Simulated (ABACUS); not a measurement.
Here is an ABACUS 3.10.1 calculation.

The input INPUT:

```
INPUT_PARAMETERS
suffix              Nb2N
calculation         scf
basis_type          pw
pseudo_dir          ./
symmetry            1
dft_functional      pbe
ecutwfc             84
pseudo_rcut         10
nspin               1
nbands              20
ks_solver           dav
smearing_method     fd
smearing_sigma      0.00367493
scf_thr             1e-08
scf_nmax            100
mixing_type         broyden
mixing_beta         0.7
cal_force           1
cal_stress          1
out_chg             1
out_pot             2
out_elf             1
```

The input STRU:

```
ATOMIC_SPECIES
Nb 92.9064 Nb.upf
N 14.0070 N.upf

LATTICE_CONSTANT
1.8897261246

LATTICE_VECTORS
3.1574200603 0.0000000000 0.0000000000
-1.5787100301 2.7344059826 0.0000000000
0.0000000000 0.0000000000 4.8566930000

ATOMIC_POSITIONS
Direct

Nb
0.0
2
0.3416720000 0.6678590000 0.7443210000 1 1 1
0.6764480000 0.3340380000 0.2591180000 1 1 1

N
0.0
1
0.0090640000 0.0098540000 0.4988760000 1 1 1
```

The input KPT:

```
K_POINTS
0
Gamma
10 10 6 0 0 0
```

Potentials or basis: PseudoDojo NC SR 0.4.1 PBE standard, plane waves.

Run with:

```bash
$ OMP_NUM_THREADS=1 mpirun -np 4 abacus > log
```

Q: What does it give for the pressure?

A: -1.5 GPa.

Q: Predict the band gap on the k mesh.

A: None (metal or under the smearing width).

Q: Predict the largest force.

A: 0.520 eV/Å.

Stress tensor (GPa, compression positive):
```
-1.38 -0.06  0.21
-0.06 -1.42 -0.05
 0.21 -0.05 -1.68
```

Caveat: there are fewer bands than atomic start orbitals, so a level may be missed at k points of high symmetry.

Time and hardware: the PBE single point behind this (3 atoms in its input) took 2.3 min (wall time) on 4 MPI ranks of Intel Xeon Platinum 8375C (Ice Lake). The host was shared with other jobs.
